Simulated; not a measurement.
# EuZn2P2 (P-3m1): relaxation of cell and atoms with r2SCAN

Aim: the relaxation of cell and atoms of EuZn2P2 with r2SCAN.

All numbers are computed with an electronic-structure code; they aren't measurements. Logs are shortened: lines on timing, memory, paths and dates and some standing lists are left out, and cuts for length are marked.

**1. The structure**

It takes space group P-3m1 (No. 164, trigonal). The conventional cell has a = 4.064 Å, b = 4.064 Å, c = 6.911 Å, α = 90.00°, β = 90.00°, γ = 120.00°. Around Eu (site symmetry -3m) lie 6 P at 3.00 Å. Around Zn (site symmetry 3m) lie 4 P at 2.44 to 2.51 Å. Around P (site symmetry 3m) lie 4 Zn at 2.44 to 2.51 Å.

The cell is a database's computed one.

**2. Relaxation of cell and atoms, r2SCAN, collinear spin, ferromagnetic start**

input.yaml

```yaml
crystal:
  lattice:
    - [4.0641881185, 0.0, 0.0]
    - [-2.0320940593, 3.5196901564, 0.0]
    - [0.0, 0.0, 6.91072704]
  atoms:
    - { symbol: Eu, position: [0.0, 0.0, 0.0], spin: 7.0 }
    - { symbol: Zn, position: [0.3333333333, 0.6666666667, 0.63405857] }
    - { symbol: Zn, position: [0.6666666667, 0.3333333333, 0.36594143] }
    - { symbol: P, position: [0.3333333333, 0.6666666667, 0.27023382] }
    - { symbol: P, position: [0.6666666667, 0.3333333333, 0.72976618] }
hamiltonian:
  xc: r2scan
  pseudopotentials: { kind: paw }
magnetization:
  spin_polarized: true
kpoints:
  mp_grid: { grid: [8, 8, 4] }
scf:
  occupations: { method: fermi_dirac, width: 0.05 }
output:
  forces: true
  stress: true
  eigenvalues: true
relax:
  f_tol: 0.01
  max_steps: 40
  cell: { stress_tol: 0.05 }
```

Potentials or basis: built-in PAW.

On the command line:

```sh
dft run input.yaml --threads 2 --pin off --max-ram 5632MiB --backend cpu --events-out ev --progress --plain --runs-dir out
```

What it wrote:

```text
Warning: RAYON_NUM_THREADS=2 ignored (pool sized by the plan → 2); use --threads N
Engine: dft, aarch64-unknown-linux-gnu
Pseudopotentials: kind: paw
Pseudopotential: Eu, paw, valence charge 17, recommended cutoff 500 eV (meta_gga), Eu.paw
Pseudopotential: Zn, paw, valence charge 12, recommended cutoff 500 eV (meta_gga), Zn.paw
Pseudopotential: P, paw, valence charge 5, recommended cutoff 500 eV (meta_gga), P.paw
Functional definition: r2SCAN
  parameter k0 = 0.174
  parameter k1 = 0.065
  parameter a1 = 4.9479
  exchange = r2scan_x(k0 = k0, k1 = k1, a1 = a1)
  correlation = r2scan_c
Crystal: 5 atoms, lattice volume = 98.856 Å³
Basis set: ecut = 500 eV, 2539 PW (Γ), exchange–correlation on 120×120×216 points (64 copies of the dense FFT grid, shifted against one another)
Bands: 35, of which v1, the nominal top of the filled ones, is band 26 counted from 1 (25 counted from 0)
Symmetry: 12 space group operations
Space group: P-3m1 (ITA 164), of the structure as read, at distance tolerance 4.6e-5 Å
Magnetic group: BNS 164.85 (UNI 1315), of the structure as read, at distance tolerance 4.6e-5 Å
k-points: 35 of 256
Non-local potential: Eu, projectors of the file, l = 0: 3, l = 1: 2, l = 2: 2, l = 3: 3
Non-local potential: Zn, projectors of the file, l = 0: 2, l = 1: 2, l = 2: 3, l = 3: 1
Non-local potential: P, projectors of the file, l = 0: 2, l = 1: 2, l = 2: 2
PAW form: soft (Blöchl's): semilocal exchange-correlation on the pseudo side does not see the compensation charge
PAW frozen core: Eu, regenerated for the run's functional (the file was generated under x = pbe(κ = 0.804, μ = 0.2195149727645171), c = pbe(β = 0.06672455060314922))
PAW frozen core: Zn, regenerated for the run's functional (the file was generated under x = pbe(κ = 0.804, μ = 0.2195149727645171), c = pbe(β = 0.06672455060314922))
PAW frozen core: P, regenerated for the run's functional (the file was generated under x = pbe(κ = 0.804, μ = 0.2195149727645171), c = pbe(β = 0.06672455060314922))
PAW one-centre angular grid: Eu, 2702 points (default); XC on 160 Gauss nodes
PAW one-centre angular grid: Zn, 590 points (default); XC on 261 of its mesh's 2673 points in the sphere
PAW one-centre angular grid: P, 302 points (default); XC on 160 Gauss nodes
Initial density: superposition of atomic densities (chi_scale 0.1, normalization cell)
Starting moments: Σ|m| = 7 μB on 1 of 5 sites
Initial wavefunctions: pseudopotential atomic-orbital guess
Functional: x = r2scan, c = r2scan; τ floored in thin density (d = 2e-4 eV/Å³)
SCF iter   1: F=—  HF=-16953.812681 eV  |F-HF|=—  |Δ(HF+E_count)|=         —  Δρ=3.72e-2 (↑3.72e-2 ↓2.56e-2)  dr2=4.71e0  dr2_τ=1.09e-2  dr2_m=4.62e-1  M=6.979 μB ∫|m|=7.111 μB  β_m=1.00  ethr=3.10e-3  ⟨swp⟩=7.2  Hψ=11569  notcnv=0
Mixer restart at iter 1: flushing history
preconditioner: auto → Kerker (q_TF=auto, 2.443 Å⁻¹)  [metal: Δε(μ)=0.022 eV  Ē_g=11.062 eV  σ=0.050 eV  W_gap=0.11  n_scr=22 (ndim 8)  ℏωp=26.1 eV  f_vac=0.000  D(μ)=3.32/eV (n_scr^D=22)]
spin=Collinear: Kerker preconditioning applied to the charge; magnetization (m = ρ↑ − ρ↓) channel mixes plain (no charge-response kernel on spin).
SCF iter   2: F=—  HF=-16953.887206 eV  |F-HF|=—  |Δ(HF+E_count)|=   7.45e-2  Δρ=1.60e-2 (↑1.60e-2 ↓1.59e-2)  dr2=2.43e0  dr2_τ=6.62e-3  dr2_m=1.72e-3  M=6.979 μB ∫|m|=7.146 μB  β_m=1.00  ethr=3.10e-3  ⟨swp⟩=3.3  Hψ=5359  notcnv=0  defer=97  κ⁻¹=1.0e0(r=1)
SCF iter   3: F=—  HF=-16953.964968 eV  |F-HF|=—  |Δ(HF+E_count)|=   7.78e-2  Δρ=9.88e-3 (↑9.88e-3 ↓9.56e-3)  dr2=9.17e-1  dr2_τ=1.45e-3  dr2_m=1.27e-3  M=6.995 μB ∫|m|=7.192 μB  β_m=1.00  ethr=3.10e-3  ⟨swp⟩=3.0  Hψ=4117  notcnv=0  defer=108  κ⁻¹=1.8e-1(r=2)
SCF iter   4: F=—  HF=-16954.174283 eV  |F-HF|=—  |Δ(HF+E_count)|=   2.09e-1  Δρ=5.23e-3 (↑5.23e-3 ↓3.56e-3)  dr2=1.64e-1  dr2_τ=7.64e-4  dr2_m=2.22e-3  M=7.000 μB ∫|m|=7.211 μB  β_m=1.00  ethr=1.80e-3  ⟨swp⟩=3.3  Hψ=5146  notcnv=0  defer=185  κ⁻¹=1.2e-2(r=3)
SCF iter   5: F=—  HF=-16954.199989 eV  |F-HF|=—  |Δ(HF+E_count)|=   2.57e-2  Δρ=4.64e-3 (↑4.64e-3 ↓3.31e-3)  dr2=1.30e-1  dr2_τ=4.43e-4  dr2_m=1.13e-3  M=7.000 μB ∫|m|=7.196 μB  β_m=1.00  ethr=3.22e-4  ⟨swp⟩=2.6  Hψ=3341  notcnv=0  defer=194  κ⁻¹=1.3e-3(r=4)
SCF iter   6: F=—  HF=-16954.209845 eV  |F-HF|=—  |Δ(HF+E_count)|=   9.86e-3  Δρ=2.92e-3 (↑2.31e-3 ↓2.92e-3)  dr2=2.08e-2  dr2_τ=4.14e-4  dr2_m=4.25e-3  M=7.000 μB ∫|m|=7.151 μB  β_m=1.00  ethr=2.55e-4  ⟨swp⟩=4.1  Hψ=5381  notcnv=0  defer=199  κ⁻¹=5.7e-4(r=5)
SCF iter   7: F=—  HF=-16954.201380 eV  |F-HF|=—  |Δ(HF+E_count)|=   8.47e-3  Δρ=1.69e-3 (↑1.69e-3 ↓1.32e-3)  dr2=6.23e-3  dr2_τ=9.42e-5  dr2_m=2.24e-4  M=7.000 μB ∫|m|=7.151 μB  β_m=1.00  ethr=4.08e-5  ⟨swp⟩=3.0  Hψ=5328  notcnv=0  defer=222  κ⁻¹=3.8e-4(r=6)
[... 67 lines left out ...]
SCF iter  11: F=-16954.212795 eV  HF=-16954.212795 eV  |F-HF|=1.46e-11  |Δ(HF+E_count)|=  1.46e-11  Δρ=1.28e-7 (↑1.28e-7 ↓2.93e-8)  dr2=1.63e-11  dr2_τ=2.77e-14  dr2_m=3.52e-12  M=6.999 μB ∫|m|=7.157 μB  ethr=1.00e-12  ⟨swp⟩=4.1  Hψ=9678  notcnv=0
SCF 4 converged in 11 iterations: F = -16954.212795 eV  dr2 = 1.63e-11
relax step   4: F+E_penalty+E_count = -16954.21279514 eV  Δ(F+E_penalty+E_count) = +1.711e-4 eV  max|allowed force component| = 6.471e-3 eV/Å  Δτ_max = 0.0000 Å  P = +0.006 GPa  Ω = 98.312 Å³  stress off target by 2.80e-2 GPa  SCF on the basis re-selected at this cell (its energy is not comparable with the rows above)  (11 SCF iters)
basis re-selected at this cell: Δ(F+E_penalty+E_count) = +1.711e-4 eV, ΔP = -0.002 GPa vs the last step (what re-selecting the basis moved, of the pressure what is left beyond the Pulay correction that the steps carried, after the strain that the cell walked since its last selection, with what the two solves' SCF thresholds leave and, on support functions, any second-order correction that the steps lacked; it is no measure of the basis error at this ecutwfc). This SCF's stress stands 2.80e-2 GPa from its target on what of the cell is left free (relax.cell.stress_tol is 5.00e-2 GPa) and its largest allowed force component is 6.47e-3 eV/Å (relax.f_tol is 1.00e-2 eV/Å): within both
SCF converged after 11 iterations
Stability not checked: this state was not tested for a lower state beside it, because the mixer in use, unlike msr1, does not test its closes by its own steps (another_mixer; see scf.mixing.algorithm and scf.lower_state_search)
Magnetization: 6.9994 μB (28.9997 up, 22.0003 down)
Absolute magnetization: 7.1609 μB (∫|ρ↑−ρ↓|, with the PAW one-centre terms)
Spin contamination: 0.0227 ħ² per cell (⟨S²⟩ above its minimum at these occupations)
Per-site moments (μB) at R_I (Å): [(6.7865925650327155, 1.2333256385205777), (0.0009203463706411033, 1.005061880467276), (0.0009203463706409728, 1.005061880467276), (-0.02535977247898598, 1.005061880467276), (-0.025359772478985642, 1.005061880467276)]
Free energy (F): -16954.212795 eV
Harris-Foulkes:  -16954.212795 eV  (|F-HF|=1.46e-11)
Internal energy: -16954.202344 eV  (E = F + TS)
E sigma→0 (E₀):  -16954.207570 eV
Entropy (-TS):   -0.010451 eV (-2.090 meV/atom)
Fermi energy:    10.555793 eV
--- Per-component energies (eV) ---
  E_band       = 80.990469
  E_kinetic    = 756.763249
  E_local      = -5619.224451  (includes V_loc(G=0)·N_el)
  E_nonlocal   = 1768.948877
  E_hartree    = 2333.303540
  E_xc         = -539.206423
  E_vxc        = -467.533978  (∫ρ·V_xc dr)
  E_paw        = -11254.365681  (= ΣΔE_a)
  E_vpaw       = -1049.388747  (= ΣTr[D̂ρ^β])
  E_aug_tail   = -0.000099  (compensation charges beyond the density's cutoff)
  E_vtau       = 24.818662  (kinetic-family band-sum trace: ∫τ·v_τ [+ j·A + Jᵃ·Aᵃ] dr)
  E_ewald      = -4400.155178
  E_core_change = -0.266178  (= ΣΔE_core)
  E_smearing   = -0.010451  (= −TS)
  E_closure    = -0.000000  (closes the sum)
  Σ components = -16954.212795   (vs F -16954.212795, Δ=0.00e0)
--- Forces (eV/Å), atoms counted from 1 ---
  atom   1  Eu    -0.00000000    -0.00000000     0.00000000
  atom   2  Zn    -0.00000000    -0.00000000    -0.00647102
  atom   3  Zn     0.00000000     0.00000000     0.00647102
  atom   4  P     -0.00000000    -0.00000000     0.00117305
  atom   5  P      0.00000000     0.00000000    -0.00117305
  max |Σ_I F_I| component: 3.70e-17 eV/Å
--- Stress (GPa, compression-positive) ---
        0.022550      -0.000000       0.000000
        0.000000       0.022550      -0.000000
        0.000000      -0.000000      -0.027954
  P = ⅓ Tr σ = 0.0057 GPa (0.057 kbar)
--- Band table (eV; the first three rows and the last of 70) ---
  k-point 0 ↑: bands = ["-32.1824", "-10.5140", "-10.2875", "-10.2875", "-2.5329", "-1.0468", "2.1066", "2.1066", "2.1757", "2.1757", "2.4266", "2.4266", "2.5122", "2.5381", "2.6742", "2.6742", "4.2915", "8.1317", "8.1317", "9.1616", "9.2542", "9.2542", "10.0645", "10.1596", "10.1596", "10.2496", "10.4509", "10.7015", "10.7015", "11.3455", "11.3580", "12.0986", "12.3793", "12.3793", "13.2262"]
  k-point 1 ↑: bands = ["-32.1824", "-10.5156", "-10.2875", "-10.2875", "-2.3819", "-1.2659", "2.1008", "2.1008", "2.1810", "2.1810", "2.3300", "2.4307", "2.4307", "2.5552", "2.6698", "2.6698", "4.8837", "8.2684", "8.2684", "8.3926", "9.0668", "9.0668", "10.0369", "10.1637", "10.1637", "10.2340", "10.2496", "10.5301", "10.5301", "10.9268", "12.2429", "12.4321", "12.4321", "12.8026", "13.5511"]
  k-point 2 ↑: bands = ["-32.1824", "-10.5171", "-10.2875", "-10.2875", "-2.1368", "-1.5772", "2.0955", "2.0955", "2.1860", "2.1860", "2.2170", "2.4348", "2.4348", "2.5561", "2.6654", "2.6654", "5.6426", "7.4811", "8.5932", "8.5932", "8.6838", "8.6838", "10.0422", "10.1680", "10.1680", "10.1977", "10.2496", "10.4195", "10.4195", "10.7881", "12.3432", "12.3432", "12.4460", "13.8433", "14.3759"]
  k-point 34 ↓: bands = ["-28.5080", "-7.9960", "-7.8705", "-7.8116", "-1.0650", "-0.8015", "2.2809", "2.2886", "2.3060", "2.3483", "2.3536", "2.4419", "2.4438", "2.6018", "2.8186", "2.8664", "4.5085", "4.7039", "5.9417", "7.0080", "7.4207", "7.9902", "12.1047", "12.6981", "13.9014", "14.5820", "15.1145", "15.1623", "16.1292", "16.3009", "16.5243", "16.6071", "16.6734", "16.8159", "16.8223"]
--- Relaxed structure (3 steps of the walk, 3 accepted, 1 SCFs on fresh bases) ---
  F+E_penalty+E_count = -16954.21279514 eV   max|allowed force component| = 6.471e-3 eV/Å   (the final SCF, on the basis selected at the relaxed cell)
  cell:  # Å, volume = 98.3118 Å³
    - [4.058746723808182, 2.8828932540568585e-11, 8.408067944870015e-20]
    - [-2.029373361929057, 3.514977770330334, 2.2971268820981095e-19]
    - [1.429704059085513e-19, 5.335728188859345e-19, 6.891143582691277]
  atoms:
    - { symbol: Eu, position: [1.1837106718499162e-34, -9.575778700049286e-36, 2.322391856939406e-35] }
    - { symbol: Zn, position: [0.33333333333333326, 0.6666666666666667, 0.6336790587863904] }
    - { symbol: Zn, position: [0.6666666666666667, 0.33333333333333337, 0.36632094121360964] }
    - { symbol: P, position: [0.33333333333333326, 0.6666666666666667, 0.2694682599768401] }
    - { symbol: P, position: [0.6666666666666667, 0.33333333333333337, 0.73053174002316] }
```

Run time: 1.7 min. Hardware: 2 threads of Arm Neoverse V2, shared host; peak memory 0.79 GiB.

What came out:

```yaml
Free_energy: -16954.2128 eV
Relaxed_volume: 19.66 Å³/atom
Relaxed_cell: a = 4.059 Å, b = 4.059 Å, c = 6.891 Å, α = 90.00°, β = 90.00°, γ = 120.00°
Space_group_after_relaxing_to_0.05_Å: P-3m1 (No. 164)
Energy_gained_by_relaxing: 0.2 meV/atom
Ionic_steps: 4
Pressure_after_relaxing: 0.0 GPa
Largest_force_after_relaxing: 0.006 eV/Å
Band_gap_on_the_k_mesh: none (metal or under the smearing width)
Net_moment: 7.00 μB per cell
Absolute_moment: 7.16 μB per cell
Site_moments: Eu +6.79; Zn +0.00; P -0.03 μB
```

Forces on the atoms (eV/Å):
```
Eu   0.000  0.000  0.000
Zn   0.000  0.000 -0.006
Zn   0.000  0.000  0.006
P    0.000  0.000  0.001
P    0.000  0.000 -0.001
```

The path:
```tsv
step	energy change (eV)	largest force (eV/Å)	volume (Å³)
1	0.0000	0.0289	98.86
2	-0.0008	0.0398	98.14
3	-0.0010	0.0065	98.31
4	-0.0009	0.0065	98.31
```

Final structure:
```cif
data_structure
_symmetry_space_group_name_H-M 'P 1'
_symmetry_Int_Tables_number 1
_cell_length_a 4.0587
_cell_length_b 4.0587
_cell_length_c 6.8911
_cell_angle_alpha 90.000
_cell_angle_beta 90.000
_cell_angle_gamma 120.000
_cell_volume 98.31
loop_
_atom_site_label
_atom_site_type_symbol
_atom_site_fract_x
_atom_site_fract_y
_atom_site_fract_z
_atom_site_occupancy
Eu1 Eu 0.00000 0.00000 0.00000 1
Zn1 Zn 0.33333 0.66667 0.63368 1
Zn2 Zn 0.66667 0.33333 0.36632 1
P1 P 0.33333 0.66667 0.26947 1
P2 P 0.66667 0.33333 0.73053 1
```

Caveat: the magnetic or orbital state may not be the lowest; the plane-wave basis is chosen anew once the cell has moved, so the energies of steps on either side of that aren't comparable; spin-orbit coupling is left out, which moves the levels of the heavy elements; a cell with one magnetic atom can't hold antiferromagnetic order, which such compounds often take; without U or exact exchange the f levels are misplaced, which can close gaps and shift moments and volumes; the PAW data sets come from PBE, with cores solved anew for the run's functional, which leaves a small shift of forces and pressure. The state reached can hang on the start; a lower one may exist.
